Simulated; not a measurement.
# IrO2 (Pa-3): a series of runs

Aim: see how the results for IrO2 move with the level of theory and the settings. Levels: PBE+D4, PBE+D3(BJ). Tasks: relaxation of cell and atoms.

Everything below comes from runs of the program. Logs are shortened: lines on timing, memory, paths and dates and some standing lists are left out, and cuts for length are marked.

## 1. The crystal as given

It takes space group Pa-3 (No. 205, cubic). Conventional cell: a = 4.903 Å, b = 4.903 Å, c = 4.903 Å, α = 90.00°, β = 90.00°, γ = 90.00°. Ir (site symmetry -3) is surrounded by 6 O at 2.01 Å. O (site symmetry 3) has 3 Ir at 2.01 Å as nearest neighbours.

Measurements of this composition are mostly on another form, of space group No. 136.

## 2. Relaxation of cell and atoms, PBE+D4

input.yaml

```yaml
crystal:
  lattice:
    - [4.9033745779, 0.0, 0.0]
    - [0.0, 4.9033745779, 0.0]
    - [0.0, 0.0, 4.9033745779]
  atoms:
    - { symbol: Ir, position: [0.0, 0.0, 0.0] }
    - { symbol: Ir, position: [0.0, 0.5, 0.5] }
    - { symbol: Ir, position: [0.5, 0.0, 0.5] }
    - { symbol: Ir, position: [0.5, 0.5, 0.0] }
    - { symbol: O, position: [0.34986536, 0.34986536, 0.34986536] }
    - { symbol: O, position: [0.65013464, 0.84986536, 0.15013464] }
    - { symbol: O, position: [0.15013464, 0.65013464, 0.84986536] }
    - { symbol: O, position: [0.84986536, 0.15013464, 0.65013464] }
    - { symbol: O, position: [0.65013464, 0.65013464, 0.65013464] }
    - { symbol: O, position: [0.34986536, 0.15013464, 0.84986536] }
    - { symbol: O, position: [0.84986536, 0.34986536, 0.15013464] }
    - { symbol: O, position: [0.15013464, 0.84986536, 0.34986536] }
hamiltonian:
  xc: pbe
  pseudopotentials: { kind: paw }
  dispersion: d4
kpoints:
  mp_grid: { grid: [6, 6, 6] }
scf:
  occupations: { method: fermi_dirac, width: 0.05 }
output:
  forces: true
  stress: true
  eigenvalues: true
relax:
  f_tol: 0.01
  max_steps: 40
  cell: { stress_tol: 0.05 }
```

Potentials or basis: built-in PAW.

The run is started by

```sh
> dft run input.yaml --threads 4 --pin off --max-ram 11264MiB --backend cpu --events-out ev --progress --plain --runs-dir out
```

Standard output:

```text
Warning: RAYON_NUM_THREADS=4 ignored (pool sized by the plan → 4); use --threads N
Engine: dft, aarch64-unknown-linux-gnu
Pseudopotentials: kind: paw
Pseudopotential: Ir, paw, valence charge 17, recommended cutoff 420 eV (normal), Ir.paw
Pseudopotential: O, paw, valence charge 6, recommended cutoff 420 eV (normal), O.paw
Functional definition: PBE
  parameter kappa = 0.804
  parameter beta = 0.06672455060314922
  exchange = pbe_x(kappa = kappa, mu = beta*pi^2/3)
  correlation = pbe_c(beta = beta)
Crystal: 12 atoms, lattice volume = 117.892 Å³
Basis set: ecut = 420 eV, 2325 PW (Γ), exchange–correlation on 72×72×72 points (8 copies of the dense FFT grid, shifted against one another)
Bands: 70, of which v1, the nominal top of the filled ones, is band 58 counted from 1 (57 counted from 0)
Symmetry: 24 space group operations
Space group: Pa-3 (ITA 205), of the structure as read, at distance tolerance 4.9e-5 Å
k-points: 24 of 216
Non-local potential: Ir, projectors of the file, l = 0: 3, l = 1: 2, l = 2: 2, l = 3: 1
Non-local potential: O, projectors of the file, l = 0: 2, l = 1: 2, l = 2: 1
PAW form: soft (Blöchl's): semilocal exchange-correlation on the pseudo side does not see the compensation charge
PAW one-centre angular grid: Ir, 590 points (default); XC on 64 Gauss nodes
PAW one-centre angular grid: O, 110 points (default); XC on 64 Gauss nodes
[... 107 lines left out ...]
  atom   7  O     -0.00025735    -0.00025735     0.00025735
  atom   8  O      0.00025735    -0.00025735    -0.00025735
  atom   9  O     -0.00025735    -0.00025735    -0.00025735
  atom  10  O      0.00025735    -0.00025735     0.00025735
  atom  11  O      0.00025735     0.00025735    -0.00025735
  atom  12  O     -0.00025735     0.00025735     0.00025735
  max |Σ_I F_I| component: 5.55e-17 eV/Å
--- Stress (GPa, compression-positive) ---
       -0.003314       0.000000      -0.000000
        0.000000      -0.003314       0.000000
       -0.000000       0.000000      -0.003314
  P = ⅓ Tr σ = -0.0033 GPa (-0.033 kbar)
--- Band table (eV; the first three rows and the last of 24) ---
  k-point 0: bands = ["-77.0155", "-77.0131", "-77.0131", "-77.0131", "-34.0499", "-34.0499", "-34.0499", "-34.0142", "-34.0142", "-34.0028", "-34.0028", "-34.0028", "-33.6384", "-33.6269", "-33.6269", "-33.6269", "-5.1320", "-3.6665", "-3.6665", "-3.6665", "-2.8811", "-2.8811", "-2.8811", "-2.0541", "7.2116", "7.2116", "7.2116", "7.6073", "7.6073", "7.6073", "8.5895", "8.5895", "9.9995", "9.9995", "9.9995", "10.5601", "10.5601", "10.5601", "10.5658", "10.5658", "12.5271", "12.5425", "12.5425", "12.5425", "13.0453", "13.7139", "13.7139", "13.7139", "13.9689", "13.9689", "14.0200", "14.0200", "14.0200", "14.3252", "14.3252", "14.3252", "14.9588", "16.3984", "16.3984", "16.3984", "17.4420", "17.4420", "17.4420", "20.6128", "20.6128", "20.7427", "20.8906", "20.8906", "20.8906", "26.3461"]
  k-point 1: bands = ["-77.0154", "-77.0133", "-77.0131", "-77.0131", "-34.0475", "-34.0474", "-34.0473", "-34.0165", "-34.0134", "-34.0052", "-34.0050", "-34.0036", "-33.6378", "-33.6278", "-33.6272", "-33.6272", "-5.0243", "-3.6947", "-3.6251", "-3.5962", "-2.9821", "-2.9129", "-2.9104", "-2.1705", "7.3223", "7.3647", "7.4296", "7.7108", "7.7574", "7.7968", "8.5139", "8.6348", "9.4033", "9.6194", "9.8569", "10.0457", "10.2766", "10.9777", "11.0592", "11.2023", "11.8962", "12.2046", "12.2085", "12.3236", "12.8078", "13.4244", "13.5445", "13.8068", "14.0621", "14.0916", "14.1287", "14.1409", "14.3347", "14.4334", "14.7133", "14.7990", "15.0241", "16.3455", "16.3499", "16.4456", "17.5026", "17.6144", "17.6396", "20.3068", "20.5250", "20.6664", "20.7026", "20.7625", "21.1614", "25.7464"]
  k-point 2: bands = ["-77.0149", "-77.0137", "-77.0131", "-77.0131", "-34.0417", "-34.0412", "-34.0409", "-34.0230", "-34.0113", "-34.0108", "-34.0103", "-34.0056", "-33.6359", "-33.6301", "-33.6280", "-33.6279", "-4.7216", "-3.8845", "-3.5177", "-3.4383", "-3.1148", "-2.9957", "-2.9478", "-2.4637", "7.5542", "7.7155", "7.7995", "7.9818", "8.2918", "8.4136", "8.4946", "8.7087", "8.7564", "9.1766", "9.2105", "9.5298", "10.2516", "10.6610", "11.0809", "11.0977", "11.6579", "11.7148", "12.0053", "12.2798", "12.3376", "13.0336", "13.5718", "13.6200", "14.2232", "14.3341", "14.4507", "14.5623", "14.6127", "14.8269", "14.9025", "15.2606", "15.4250", "16.1278", "16.1731", "16.2838", "17.9108", "18.1496", "18.2455", "19.5486", "20.0913", "20.1921", "20.3526", "20.4861", "22.2068", "24.7230"]
  k-point 23: bands = ["-77.0137", "-77.0137", "-77.0137", "-77.0137", "-34.0467", "-34.0467", "-34.0467", "-34.0467", "-34.0009", "-34.0009", "-34.0009", "-34.0009", "-33.6294", "-33.6294", "-33.6294", "-33.6294", "-3.7299", "-3.7299", "-3.7299", "-3.7299", "-3.0667", "-3.0667", "-3.0667", "-3.0667", "7.3864", "7.3864", "7.3864", "7.3864", "8.0947", "8.0947", "8.0947", "8.0947", "10.7546", "10.7546", "10.7546", "10.7546", "11.5449", "11.5449", "11.5449", "11.5449", "11.5824", "11.5824", "11.5824", "11.5824", "12.4248", "12.4248", "12.4248", "12.4248", "13.2979", "13.2979", "13.2979", "13.2979", "14.3136", "14.3136", "14.3136", "14.3136", "16.8580", "16.8580", "16.8580", "16.8580", "17.9396", "17.9396", "17.9396", "17.9396", "20.7359", "20.7359", "20.7359", "20.7359", "25.8458", "25.8458"]
--- Relaxed structure (3 steps of the walk, 3 accepted, 2 SCFs on fresh bases) ---
  F+E_penalty+E_count = -52273.36674170 eV   max|allowed force component| = 2.573e-4 eV/Å   (the final SCF, on the basis selected at the relaxed cell)
  cell:  # Å, volume = 117.1481 Å³
    - [4.893035710276244, 2.728400754548584e-34, 0.0]
    - [2.6481536735324493e-34, 4.893035710276244, 0.0]
    - [-6.419766481290785e-35, 0.0, 4.893035710276244]
  atoms:
    - { symbol: Ir, position: [7.370449033012969e-21, 7.370449033012978e-21, 1.1055673549519464e-20] }
    - { symbol: Ir, position: [7.370449033012999e-21, 0.49999999999999994, 0.49999999999999994] }
    - { symbol: Ir, position: [0.49999999999999994, 7.370449033012973e-21, 0.49999999999999994] }
    - { symbol: Ir, position: [0.49999999999999994, 0.49999999999999994, 1.1055673549519467e-20] }
    - { symbol: O, position: [0.34930445230657514, 0.34930445230657514, 0.34930445230657514] }
    - { symbol: O, position: [0.6506955476934246, 0.8493044523065751, 0.1506955476934248] }
    - { symbol: O, position: [0.1506955476934248, 0.6506955476934246, 0.8493044523065751] }
    - { symbol: O, position: [0.8493044523065751, 0.1506955476934248, 0.6506955476934246] }
    - { symbol: O, position: [0.6506955476934246, 0.6506955476934246, 0.6506955476934246] }
    - { symbol: O, position: [0.34930445230657514, 0.1506955476934248, 0.8493044523065751] }
    - { symbol: O, position: [0.8493044523065751, 0.34930445230657514, 0.1506955476934248] }
    - { symbol: O, position: [0.1506955476934248, 0.8493044523065751, 0.34930445230657514] }
```

Run time: 17 s. Hardware: 4 threads of Arm Neoverse V2, shared host; peak memory 0.57 GiB.

What came out:

- Free energy: -52273.3667 eV
- Relaxed volume: 9.76 Å³/atom
- Relaxed cell: a = 4.893 Å, b = 4.893 Å, c = 4.893 Å, α = 90.00°, β = 90.00°, γ = 90.00°
- Space group after relaxing (to 0.05 Å): Pa-3 (No. 205)
- Energy gained by relaxing: 0.5 meV/atom
- Ionic steps: 5
- Pressure after relaxing: 0.0 GPa
- Band gap on the k mesh: none (metal or under the smearing width)

Step by step:
```tsv
step	energy change (eV)	largest force (eV/Å)	volume (Å³)
1	0.0000	0.0404	117.89
2	-0.0095	0.0056	117.17
3	-0.0059	0.0056	117.17
4	-0.0061	0.0004	117.15
5	-0.0061	0.0004	117.15
```

Final structure:
```
Ir O
1.0
     4.89304    0.00000    0.00000
     0.00000    4.89304    0.00000
     0.00000    0.00000    4.89304
Ir O
4 8
Cartesian
  0.0000 0.0000 0.0000
  0.0000 2.4465 2.4465
  2.4465 0.0000 2.4465
  2.4465 2.4465 0.0000
  1.7092 1.7092 1.7092
  3.1839 4.1557 0.7374
  0.7374 3.1839 4.1557
  4.1557 0.7374 3.1839
  3.1839 3.1839 3.1839
  1.7092 0.7374 4.1557
  4.1557 1.7092 0.7374
  0.7374 4.1557 1.7092
```

Levels at points of the mesh, in eV from the Fermi level:
```tsv
k point	band 54	band 55	band 56	band 57	band 58	band 59	band 60	band 61	band 62	band 63
(0.00, 0.00, 0.00)	-1.91	-1.91	-1.91	-1.27	0.17	0.17	0.17	1.21	1.21	1.21
(0.00, 0.00, -0.50)	-1.36	-0.95	-0.95	-0.34	-0.34	-0.23	-0.23	2.43	2.43	2.47
(0.00, -0.50, -0.50)	-1.14	-1.14	-1.14	-0.05	-0.05	-0.05	-0.05	2.64	2.64	2.64
(-0.50, -0.50, -0.50)	-1.92	-1.92	-1.92	0.63	0.63	0.63	0.63	1.71	1.71	1.71
```

Caveat: the plane-wave basis is chosen anew once the cell has moved, so the energies of steps on either side of that aren't comparable; the pressure holds a Pulay correction of +0.9 GPa for the finite cutoff; pairwise dispersion overbinds metals, which lowers pressure and volume.

## 3. Relaxation of cell and atoms, PBE+D3(BJ)

Edit input.yaml of step 2 so:

```diff
@@ -21,3 +21,3 @@
   pseudopotentials: { kind: paw }
-  dispersion: d4
+  dispersion: d3bj
 kpoints:
```

Potentials or basis: built-in PAW.

The run is started by

```sh
> dft run input.yaml --threads 4 --pin off --max-ram 11264MiB --backend cpu --events-out ev --progress --plain --runs-dir out
```

Wall time 15 s (4 threads of Arm Neoverse V2, shared host); peak memory 0.57 GiB.

The run converged. Its results:

```
Free energy                            : -52272.5667 eV
Relaxed volume                         : 9.78 Å³/atom
Relaxed cell                           : a = 4.896 Å, b = 4.896 Å, c = 4.896 Å, α = 90.00°, β = 90.00°, γ = 90.00°
Space group after relaxing (to 0.05 Å) : Pa-3 (No. 205)
Energy gained by relaxing              : 0.3 meV/atom
Ionic steps                            : 5
Pressure after relaxing                : 0.0 GPa
Band gap on the k mesh                 : none (metal or under the smearing width)
```

Step by step:
```
step  energy change (eV)  largest force (eV/Å)  volume (Å³)
   1              0.0000                0.0379       117.89
   2             -0.0059                0.0042       117.39
   3             -0.0036                0.0042       117.39
   4             -0.0037                0.0002       117.37
   5             -0.0035                0.0002       117.37
```

Final structure:
```
Ir O
1.0
     4.89608    0.00000    0.00000
     0.00000    4.89608    0.00000
     0.00000    0.00000    4.89608
Ir O
4 8
Direct
  0.00000 0.00000 0.00000
  0.00000 0.50000 0.50000
  0.50000 0.00000 0.50000
  0.50000 0.50000 0.00000
  0.34928 0.34928 0.34928
  0.65072 0.84928 0.15072
  0.15072 0.65072 0.84928
  0.84928 0.15072 0.65072
  0.65072 0.65072 0.65072
  0.34928 0.15072 0.84928
  0.84928 0.34928 0.15072
  0.15072 0.84928 0.34928
```

Levels at points of the mesh, in eV from the Fermi level:
```tsv
k point	band 54	band 55	band 56	band 57	band 58	band 59	band 60	band 61	band 62	band 63
(0.00, 0.00, 0.00)	-1.90	-1.90	-1.90	-1.27	0.16	0.16	0.16	1.20	1.20	1.20
(0.00, 0.00, -0.50)	-1.36	-0.95	-0.95	-0.34	-0.34	-0.23	-0.23	2.42	2.42	2.46
(0.00, -0.50, -0.50)	-1.14	-1.14	-1.14	-0.05	-0.05	-0.05	-0.05	2.63	2.63	2.63
(-0.50, -0.50, -0.50)	-1.91	-1.91	-1.91	0.62	0.62	0.62	0.62	1.70	1.70	1.70
```

Caveat: the plane-wave basis is chosen anew once the cell has moved, so the energies of steps on either side of that aren't comparable; the pressure holds a Pulay correction of +0.9 GPa for the finite cutoff; pairwise dispersion overbinds metals, which lowers pressure and volume. Spin-orbit coupling is left out, which matters for the levels of Ir.
